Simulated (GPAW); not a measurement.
ScF3:

```xyz
4
Lattice="4.0125 0.0000 0.0000 0.0000 4.0125 0.0000 0.0000 0.0000 4.0125" Properties=species:S:1:pos:R:3 pbc="T T T"
Sc    0.0000    0.0000    0.0000
F     0.0000    0.0000    2.0062
F     0.0000    2.0062    0.0000
F     2.0062    0.0000    0.0000
```

Base run:

| Property | Result |
| --- | --- |
| Program | GPAW 26.7.0 |
| Functional | BP86 |
| Potentials or basis | PAW data sets generated in the run's folder for this functional |
| Cutoff | 800 eV |
| Basis | pw |
| k mesh | 6 × 6 × 6 |
| Occupations | fermi-dirac, width 0.05 eV |
| Spin | no spin polarisation |

Its results: band gap on the k mesh 6.33 eV, indirect (least direct gap 6.86 eV); pressure 1.8 GPa.

Problem. The run is repeated on the same cell with these changes: functional from BP86 to BLYP; band points from 80 to 100. What comes out?

Solution. Band gap on the k mesh 6.36 eV, indirect (least direct gap 6.89 eV); pressure 2.8 GPa.

Wall time of the runs with 4 atoms in the input: BLYP band structure, 94 s on one thread of AMD EPYC 9R45 (Zen 5); BP86 band structure, 94 s on one thread of Intel Xeon Platinum 8488C (Sapphire Rapids). This isn't a like-for-like benchmark. The hosts were shared with other jobs.
